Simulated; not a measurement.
Runs of the program on AgAu. Symmetry: R-3m, No. 166, trigonal system. Conventional cell: a = 2.915 Å, b = 2.915 Å, c = 14.192 Å, α = 90.00°, β = 90.00°, γ = 120.00°. Au (site symmetry -3m) is surrounded by 6 Ag at 2.90 Å and 6 Au at 2.92 Å. Ag (site symmetry -3m) has 6 Au at 2.90 Å and 6 Ag at 2.92 Å as nearest neighbours. The cell comes from a database or a generator and needn't be the stable form of this composition.

```tsv
task	level	potentials or basis	spin	k mesh	cutoff (eV)	basis error allowed	pressure (GPa)	V0 of scaled cells (Å³/atom)	B0 (GPa)
equation of state	PBEsol	all-electron LAPW, scalar-relativistic	off	11 × 11 × 11	-	0.0005 eV/atom	-	16.79	146
band structure	PBEsol	all-electron LAPW, relativistic spinors	SOC, no magnetisation	8 × 8 × 8	242	0.001 eV/atom	(a)	-	-
equation of state	PBEsol	all-electron LAPW, scalar-relativistic	off	11 × 11 × 11	-	0.001 eV/atom	-	16.79	146
single point	PBEsol	all-electron LAPW, scalar-relativistic	off	11 × 11 × 11	242	0.001 eV/atom	-4.8	-	-
band structure	LDA	all-electron LAPW, scalar-relativistic	off	11 × 11 × 11	242	0.001 eV/atom	-9.3	-	-
```

Alike in all rows: cell as given; smearing fermi-dirac 0.05 eV.

Fill in the values left out.

(a) -5.2.

Caveats: the cell was scaled at fixed shape and fractional positions, which overstates the stiffness of a crystal with free parameters, most of all of layers and chains (some runs); the k mesh is thin for a metal, which can move the energy by tens of meV per atom (some runs).

Not every run made on this cell is shown here.

Wall times with 2 atoms in the input: PBEsol single point, 53 s; LDA band structure, 60 s; PBEsol band structure with spin-orbit coupling, 6.5 min; PBEsol equation of state (2 runs), 6.4 to 13 min each. They ran on one thread of various Arm Neoverse and Intel Xeon processors. The times give a sense of scale, and aren't a controlled comparison. The hosts were shared, and the program was a development build.
